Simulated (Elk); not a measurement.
# AgRh (P-6m2) in Elk: equation of state

How stiff is AgRh in PBEsol, and what volume does it want? The cell is scaled to several volumes.

Everything below comes from runs of Elk 11.2.3 (patched build). Logs are shortened: lines on timing, memory, paths and dates and some standing lists are left out, and cuts for length are marked.

### 1 The crystal as given

It takes space group P-6m2 (No. 187, hexagonal). Conventional cell: a = 2.778 Å, b = 2.778 Å, c = 4.809 Å, α = 90.00°, β = 90.00°, γ = 120.00°. Ag (site symmetry -6m2) has 6 Ag at 2.78 Å and 6 Rh at 2.89 Å as nearest neighbours. Around Rh (site symmetry -6m2) lie 6 Rh at 2.78 Å and 6 Ag at 2.89 Å.

The cell comes from a database or a generator and needn't be the stable form of this composition.

### 2 Equation of state, PBEsol, 15.10 Å³/atom (volume scaled by 0.94)

elk.in

```
tasks
  0

xctype
  22

rgkmax
  10.0

gmaxvr
  20.0

lmaxapw
  10

lmaxo
  10

nrmtscf
  1.5

nxlo
  2

lorbcnd
  .true.

nempty
  8

epspot
  1e-06

epsengy
  1e-05

maxscl
  120

stype
  3

swidth
  0.001837466

tforce
  .true.

sppath
  './'

avec
  5.14173089891 0.00000000000 0.00000000000
  -2.57086544936 4.45286957781 0.00000000000
  0.00000000000 0.00000000000 8.90144100019

atoms
  2
  'Ag.in'
  1
  0.0000000000 0.0000000000 0.5000000000   0.000 0.000 0.000
  'Rh.in'
  1
  0.6666666667 0.3333333333 0.0000000000   0.000 0.000 0.000

ngridk
  11 11 6
```

Ag.in

```
 'Ag'                                       : spsymb
 'silver'                                   : spname
  -47.0000                                  : spzn
   196631.6998                              : spmass
  0.291730E-06    2.4600    45.2731    600    : rminsp, rmt, rmaxsp, nrmt
  15                                        : nstsp
   1   0   1   2.00000  T                   : nsp, lsp, ksp, occsp, spcore
   2   0   1   2.00000  T
   2   1   1   2.00000  T
   2   1   2   4.00000  T
   3   0   1   2.00000  T
   3   1   1   2.00000  T
   3   1   2   4.00000  T
   3   2   2   4.00000  T
   3   2   3   6.00000  T
   4   0   1   2.00000  F
   4   1   1   2.00000  F
   4   1   2   4.00000  F
   4   2   2   4.00000  F
   4   2   3   6.00000  F
   5   0   1   1.00000  F
   1                                        : apword
    0.1500   0  F                           : apwe0, apwdm, apwve
   0                                        : nlx
   6                                        : nlorb
   0   2                                    : lorbl, lorbord
    0.1500   0  F                           : lorbe0, lorbdm, lorbve
    0.1500   1  F
   1   2                                    : lorbl, lorbord
    0.1500   0  F                           : lorbe0, lorbdm, lorbve
    0.1500   1  F
   2   2                                    : lorbl, lorbord
    0.1500   0  F                           : lorbe0, lorbdm, lorbve
    0.1500   1  F
   0   2                                    : lorbl, lorbord
    0.1500   0  F                           : lorbe0, lorbdm, lorbve
   -3.4920   0  T
   1   2                                    : lorbl, lorbord
    0.1500   0  F                           : lorbe0, lorbdm, lorbve
   -2.0961   0  T
   2   2                                    : lorbl, lorbord
    0.1500   0  F                           : lorbe0, lorbdm, lorbve
   -0.2735   0  T
```

Rh.in

```
 'Rh'                                       : spsymb
 'rhodium'                                  : spname
  -45.0000                                  : spzn
   187585.2511                              : spmass
  0.298142E-06    2.4600    45.1320    600    : rminsp, rmt, rmaxsp, nrmt
  15                                        : nstsp
   1   0   1   2.00000  T                   : nsp, lsp, ksp, occsp, spcore
   2   0   1   2.00000  T
   2   1   1   2.00000  T
   2   1   2   4.00000  T
   3   0   1   2.00000  T
   3   1   1   2.00000  T
   3   1   2   4.00000  T
   3   2   2   4.00000  T
   3   2   3   6.00000  T
   4   0   1   2.00000  F
   4   1   1   2.00000  F
   4   1   2   4.00000  F
   4   2   2   4.00000  F
   4   2   3   4.00000  F
   5   0   1   1.00000  F
   1                                        : apword
    0.1500   0  F                           : apwe0, apwdm, apwve
   0                                        : nlx
   6                                        : nlorb
   0   2                                    : lorbl, lorbord
    0.1500   0  F                           : lorbe0, lorbdm, lorbve
    0.1500   1  F
   1   2                                    : lorbl, lorbord
    0.1500   0  F                           : lorbe0, lorbdm, lorbve
    0.1500   1  F
   2   2                                    : lorbl, lorbord
    0.1500   0  F                           : lorbe0, lorbdm, lorbve
    0.1500   1  F
   0   2                                    : lorbl, lorbord
    0.1500   0  F                           : lorbe0, lorbdm, lorbve
   -3.0301   0  T
   1   2                                    : lorbl, lorbord
    0.1500   0  F                           : lorbe0, lorbdm, lorbve
   -1.8089   0  T
   2   2                                    : lorbl, lorbord
    0.1500   0  F                           : lorbe0, lorbdm, lorbve
   -0.2190   0  T
```

Potentials or basis: APW+lo converged.

Launch:

```sh
OMP_NUM_THREADS=2 elk
```

INFO.OUT:

```text
┌─────────────────────────┐
│ Elk code version 11.2.3 │
└─────────────────────────┘

All units are atomic (Hartree, Bohr, etc.)

┌─────────────────────────────────────────────────┐
│ Ground-state run starting from atomic densities │
└─────────────────────────────────────────────────┘

Lattice vectors :
   5.141730899       0.000000000       0.000000000
  -2.570865449       4.452869578       0.000000000
   0.000000000       0.000000000       8.901441000

Reciprocal lattice vectors :
   1.221998084      0.7055209228      -0.000000000
   0.000000000       1.411041846       0.000000000
   0.000000000      -0.000000000      0.7058615911

Unit cell volume      :    203.8025605
Brillouin zone volume :    1.217110388

Muffin-tin inner radius fraction :   0.1000000000E-01

Nuclei treated as point charges

Species : 1 (Ag)
 parameters loaded from : Ag.in
 name : silver
 nuclear charge    :   -47.00000000
 electronic charge :    47.00000000
 atomic mass :    196631.6998
 muffin-tin radius :    2.460000000
 number of radial points in muffin-tin :    897
 inner part over the whole radius :   0.9876961862E-02
 number on inner part of muffin-tin    :    644
 approximate nuclear radius :   0.8648227117E-04
 number of mesh points to nuclear radius :    335
 atomic positions (lattice), magnetic fields (Cartesian) :
  1 :   0.00000000  0.00000000  0.00000000    0.00000000  0.00000000  0.00000000

Species : 2 (Rh)
 parameters loaded from : Rh.in
 name : rhodium
 nuclear charge    :   -45.00000000
 electronic charge :    45.00000000
 atomic mass :    187585.2511
 muffin-tin radius :    2.460000000
 number of radial points in muffin-tin :    897
 inner part over the whole radius :   0.9937782709E-02
 number on inner part of muffin-tin    :    644
 approximate nuclear radius :   0.8524867730E-04
 number of mesh points to nuclear radius :    334
 atomic positions (lattice), magnetic fields (Cartesian) :
  1 :   0.66666667  0.33333333  0.50000000    0.00000000  0.00000000  0.00000000

Total number of atoms per unit cell :    2
Total muffin-tin volume :    124.7165034
 ratio of muffin-tin to unit cell volume :   0.6119476766

Spin treatment :
 spin-unpolarised

Number of Bravais lattice symmetries :   24
Number of crystal symmetries         :   12
Crystal has no inversion symmetry
Complex Hermitian eigensolver will be used

k-point grid :     11    11     6
k-point offset :    0.000000000       0.000000000       0.000000000
k-point set is reduced with full crystal symmetry group
Total number of k-points :      104

Muffin-tin radius times maximum |G+k| :    10.00000000
 using average radius
Maximum |G+k| for APW functions       :    4.065040650
Maximum (1/2)|G+k|²                   :    8.262277745
Maximum |G| for potential and density :    20.00000000
Constant for pseudocharge density :   12
 order of it for each species :   19  19
 order of it for pair densities of each species (exact exchange by exxq0 0: 23) :   19  19
Radial integration step length :    1

G-vector grid sizes :     35    35    60
Number of G-vectors :    27513

Maximum angular momentum used for
 APW functions            :   10
 outer part of muffin-tin :   10
 inner part of muffin-tin :    2

Total nuclear charge    :   -92.00000000
Total core charge       :    56.00000000
Total valence charge    :    36.00000000
Total excess charge     :    0.000000000
Total electronic charge :    92.00000000

Effective Wigner radius, rₛ :   0.8086819193

Number of empty states         :     16
Total number of valence states :     35
Total number of core states    :     56

Conduction state local-orbitals added automatically
Third-order local-orbitals added for an l without core states : F
Total number of local-orbitals :    310

Exchange-correlation functional :     22     0     0
 PBEsol, Phys. Rev. Lett. 100, 136406 (2008)
 gradient requirement :    1
 generalised gradient approximation (GGA)

Smearing type :    3
[... 16 lines left out ...]

Energies :
 Fermi                       :     0.17746482726237
 sum of occupied eigenvalues :     -6042.4236746050
 electron kinetic            :      10535.150987053
 core electron kinetic       :      10196.851171161
 Coulomb                     :     -20350.573267075
 Coulomb potential           :     -16208.884824227
 nuclear-nuclear             :     -1307.9840501794
 electron-nuclear            :     -21914.639219272
 Madelung                    :     -12246.130854961
 xc potential                :     -368.68983743081
 exchange                    :     -277.30817166822
 correlation                 :     -5.5663434150010
 electron entropic           :    -0.10365564082857E-02
 total energy                :     -10098.297831662

Density of states at Fermi energy :    95.42926734
 (states/Hartree/unit cell)

Estimated indirect band gap :   0.4664577712E-03
 from k-point 90 to k-point 5
Estimated direct band gap   :   0.4248426805E-02
 at k-point 68

Charges :
 core                        :    56.00000000
 valence                     :    36.00000000
 interstitial                :    2.904893770
 muffin-tins (core leakage)
  species : 1 (Ag)
   atom 1                    :    45.46012742     ( -0.1133664544E-05)
  species : 2 (Rh)
   atom 1                    :    43.63497881     ( -0.1089224551E-05)
 total in muffin-tins        :    89.09510623
 total calculated charge     :    92.00000619
 total charge                :    92.00000000
 error                       :   0.6191515666E-05

┌─────────────────┐
│ Loop number : 2 │
└─────────────────┘

Energies :
 Fermi                       :     0.17878991738483
 sum of occupied eigenvalues :     -6042.4447741763
 electron kinetic            :      10535.287103244
 core electron kinetic       :      10196.851413263
 Coulomb                     :     -20350.851328669
 Coulomb potential           :     -16208.707934183
 nuclear-nuclear             :     -1307.9840501794
 electron-nuclear            :     -21915.376318910
 Madelung                    :     -12246.497361578
 xc potential                :     -369.02394323705
 exchange                    :     -277.32613583959
 correlation                 :     -5.5664368409740
 electron entropic           :    -0.10230751227969E-02
 total energy                :     -10098.457821181

Density of states at Fermi energy :    94.28162501
 (states/Hartree/unit cell)

Estimated indirect band gap :   0.4984530315E-04
 from k-point 29 to k-point 53
Estimated direct band gap   :   0.4882225048E-02
 at k-point 68

Charges :
 core                        :    56.00000000
 valence                     :    36.00000000
 interstitial                :    2.897721468
 muffin-tins (core leakage)
  species : 1 (Ag)
   atom 1                    :    45.47697220     ( -0.1133677031E-05)
  species : 2 (Rh)
   atom 1                    :    43.62530633     ( -0.1089275365E-05)
 total in muffin-tins        :    89.10227853
 total calculated charge     :    92.00000617
 total charge                :    92.00000000
 error                       :   0.6173295191E-05

RMS change in Kohn-Sham potential (target) :   0.1287321804     (  0.1000000000E-05)
Absolute change in total energy (target)   :   0.1599895192     (  0.1000000000E-04)

[... 15 loops left out; their totals and residuals stand in TOTENERGY.OUT and RMSDVS.OUT ...]

┌──────────────────┐
│ Loop number : 18 │
└──────────────────┘

Energies :
 Fermi                       :     0.36240123937147
 sum of occupied eigenvalues :     -6029.0663593176
 electron kinetic            :      10545.031110825
 core electron kinetic       :      10197.166465225
 Coulomb                     :     -20359.202408269
 Coulomb potential           :     -16201.473460058
 nuclear-nuclear             :     -1307.9840501794
 electron-nuclear            :     -21939.373992439
 Madelung                    :     -12258.465678240
 xc potential                :     -372.62401008456
 exchange                    :     -277.94882146422
 correlation                 :     -5.5687700449082
 electron entropic           :    -0.87527270044314E-03
 total energy                :     -10097.689764226

Density of states at Fermi energy :    77.41341279
 (states/Hartree/unit cell)

Estimated indirect band gap :   0.1808191957E-02
 from k-point 13 to k-point 4
Estimated direct band gap   :   0.5921838078E-02
 at k-point 90

Charges :
 core                        :    56.00000000
 valence                     :    36.00000000
 interstitial                :    2.592791450
 muffin-tins (core leakage)
  species : 1 (Ag)
   atom 1                    :    45.78062672     ( -0.1133916307E-05)
  species : 2 (Rh)
   atom 1                    :    43.62658183     ( -0.1091392718E-05)
 total in muffin-tins        :    89.40720855
 total calculated charge     :    92.00000548
 total charge                :    92.00000000
 error                       :   0.5477103343E-05

RMS change in Kohn-Sham potential (target) :   0.8805829853E-08 (  0.1000000000E-05)
Absolute change in total energy (target)   :   0.2087046596E-05 (  0.1000000000E-04)

Convergence targets achieved

┌──────────────────┐
│ Loop number : 19 │
└──────────────────┘

Energies :
 Fermi                       :     0.36240123328028
 sum of occupied eigenvalues :     -6029.0663598661
 electron kinetic            :      10545.031110193
 core electron kinetic       :      10197.166464834
 Coulomb                     :     -20359.202408222
 Coulomb potential           :     -16201.473460050
 nuclear-nuclear             :     -1307.9840501794
 electron-nuclear            :     -21939.373992357
 Madelung                    :     -12258.465678197
 xc potential                :     -372.62401000940
 exchange                    :     -277.94882146184
 correlation                 :     -5.5687700448844
 electron entropic           :    -0.87527268631590E-03
 total energy                :     -10097.689764808

Density of states at Fermi energy :    77.41341137
 (states/Hartree/unit cell)

Estimated indirect band gap :   0.1808191943E-02
 from k-point 13 to k-point 4
Estimated direct band gap   :   0.5921837938E-02
 at k-point 90

Charges :
 core                        :    56.00000000
 valence                     :    36.00000000
 interstitial                :    2.592791450
 muffin-tins (core leakage)
  species : 1 (Ag)
   atom 1                    :    45.78062672     ( -0.1133915536E-05)
  species : 2 (Rh)
   atom 1                    :    43.62658182     ( -0.1091393109E-05)
 total in muffin-tins        :    89.40720855
 total calculated charge     :    92.00000548
 total charge                :    92.00000000
 error                       :   0.5477101737E-05

┌──────────────────────────────┐
│ Self-consistent loop stopped │
└──────────────────────────────┘

Wrote STATE.OUT

Warning : forces can be off the total's slope at a low rgkmax or by a GGA

Forces :
 species :    1 (Ag)
  atom :    1
   Hellmann-Feynman          :    -0.00000000    0.00000000    0.00000000
   IBS                       :     0.00000000   -0.00000000    0.00000000
   total force               :    -0.00000000    0.00000000    0.00000000
   total magnitude           :     0.00000000
 species :    2 (Rh)
  atom :    1
   Hellmann-Feynman          :     0.00000000    0.00000000    0.00000000
   IBS                       :    -0.00000000   -0.00000000    0.00000000
   total force               :     0.00000000   -0.00000000    0.00000000
   total magnitude           :     0.00000000
```

Wall time 4 min (2 threads of Arm Neoverse V2, shared host); peak memory 0.21 GiB.

What came out:

| Quantity | Value |
| --- | --- |
| Free energy | -274772.1364 eV |
| Band gap on the k mesh | none (metal or under the smearing width) |
| Density of states at the Fermi level | 2.84 states/eV per cell |

### 3 Equation of state, PBEsol, 15.42 Å³/atom (volume scaled by 0.96)

Edit elk.in of step 2 so:

```diff
@@ -52,5 +52,5 @@
 avec
-  5.14173089891 0.00000000000 0.00000000000
-  -2.57086544936 4.45286957781 0.00000000000
-  0.00000000000 0.00000000000 8.90144100019
+  5.17794146431 0.00000000000 0.00000000000
+  -2.58897073225 4.48422884756 0.00000000000
+  0.00000000000 0.00000000000 8.96412926986
```

Ag.in is that of step 2.

Rh.in is that of step 2.

Potentials or basis: APW+lo converged.

Launch:

```sh
OMP_NUM_THREADS=2 elk
```

Run time: 4 min. Hardware: 2 threads of Arm Neoverse V2, shared host; peak memory 0.22 GiB.

It converged, with:

```
Free energy                          : -274772.1250 eV
Band gap on the k mesh               : none (metal or under the smearing width)
Density of states at the Fermi level : 2.92 states/eV per cell
```

### 4 Equation of state, PBEsol, 15.74 Å³/atom (volume scaled by 0.98)

Edit elk.in of step 3 so:

```diff
@@ -52,5 +52,5 @@
 avec
-  5.17794146431 0.00000000000 0.00000000000
-  -2.58897073225 4.48422884756 0.00000000000
-  0.00000000000 0.00000000000 8.96412926986
+  5.21365253408 0.00000000000 0.00000000000
+  -2.60682626704 4.51515554104 0.00000000000
+  0.00000000000 0.00000000000 9.02595280464
```

Ag.in is that of step 3.

Rh.in is that of step 3.

Launch:

```sh
OMP_NUM_THREADS=2 elk
```

It took 4 min on 2 threads of Arm Neoverse V2, shared host; peak memory 0.22 GiB.

The run converged. Its results:

| Quantity | Value |
| --- | --- |
| Free energy | -274772.0997 eV |
| Band gap on the k mesh | none (metal or under the smearing width) |
| Density of states at the Fermi level | 2.99 states/eV per cell |

### 5 Equation of state, PBEsol, 16.39 Å³/atom (volume scaled by 1.02)

Edit elk.in of step 4 so:

```diff
@@ -52,5 +52,5 @@
 avec
-  5.21365253408 0.00000000000 0.00000000000
-  -2.60682626704 4.51515554104 0.00000000000
-  0.00000000000 0.00000000000 9.02595280464
+  5.28364279884 0.00000000000 0.00000000000
+  -2.64182139952 4.57576888840 0.00000000000
+  0.00000000000 0.00000000000 9.14712099212
```

Ag.in is that of step 4.

Rh.in is that of step 4.

Launch:

```sh
OMP_NUM_THREADS=2 elk
```

It took 4.3 min on 2 threads of Arm Neoverse V2, shared host; peak memory 0.22 GiB.

The run converged. Its results:

```yaml
Free_energy: -274772.0147 eV
Band_gap_on_the_k_mesh: none (metal or under the smearing width)
Density_of_states_at_the_Fermi_level: 3.14 states/eV per cell
```

### 6 Equation of state, PBEsol, 16.71 Å³/atom (volume scaled by 1.04)

Edit elk.in of step 5 so:

```diff
@@ -52,5 +52,5 @@
 avec
-  5.28364279884 0.00000000000 0.00000000000
-  -2.64182139952 4.57576888840 0.00000000000
-  0.00000000000 0.00000000000 9.14712099212
+  5.31795312916 0.00000000000 0.00000000000
+  -2.65897656458 4.60548250602 0.00000000000
+  0.00000000000 0.00000000000 9.20651954604
```

Ag.in is that of step 5.

Rh.in is that of step 5.

Potentials or basis: APW+lo converged.

Launch:

```sh
OMP_NUM_THREADS=2 elk
```

Wall time 4.4 min (2 threads of Arm Neoverse V2, shared host); peak memory 0.23 GiB.

The run converged. Its results:

- Free energy: -274771.9577 eV
- Band gap on the k mesh: none (metal or under the smearing width)
- Density of states at the Fermi level: 3.23 states/eV per cell

### 7 Equation of state, PBEsol, 17.03 Å³/atom (volume scaled by 1.06)

Edit elk.in of step 6 so:

```diff
@@ -52,5 +52,5 @@
 avec
-  5.31795312916 0.00000000000 0.00000000000
-  -2.65897656458 4.60548250602 0.00000000000
-  0.00000000000 0.00000000000 9.20651954604
+  5.35182635523 0.00000000000 0.00000000000
+  -2.67591317771 4.63481758032 0.00000000000
+  0.00000000000 0.00000000000 9.26516137899
```

Ag.in is that of step 6.

Rh.in is that of step 6.

Launch:

```sh
OMP_NUM_THREADS=2 elk
```

It took 4.3 min on 2 threads of Arm Neoverse V2, shared host; peak memory 0.23 GiB.

Results (log left out):

* Free energy: -274771.8930 eV
* Band gap on the k mesh: none (metal or under the smearing width)
* Density of states at the Fermi level: 3.32 states/eV per cell

### 8 Equation of state, PBEsol

No new run: the results of the series are fitted here.

What came out:

| Property | Result |
| --- | --- |
| Equilibrium volume | 15.02 Å³/atom (rough: see the caveat) |
| Bulk modulus at fixed shape and positions | 191 GPa (rough) |

Energy against volume, from the lowest point:
| volume (Å³/atom) | energy (meV/atom) |
| --- | --- |
| 15.100 | 0.00 |
| 15.421 | 5.70 |
| 15.743 | 18.36 |
| 16.064 | 36.97 |
| 16.385 | 60.85 |
| 16.707 | 89.32 |
| 17.028 | 121.68 |

Caveat: the minimum lies near or beyond the end of the volumes run; the cell was scaled at fixed shape and fractional positions, which overstates the stiffness of a crystal with free parameters, most of all of layers and chains.
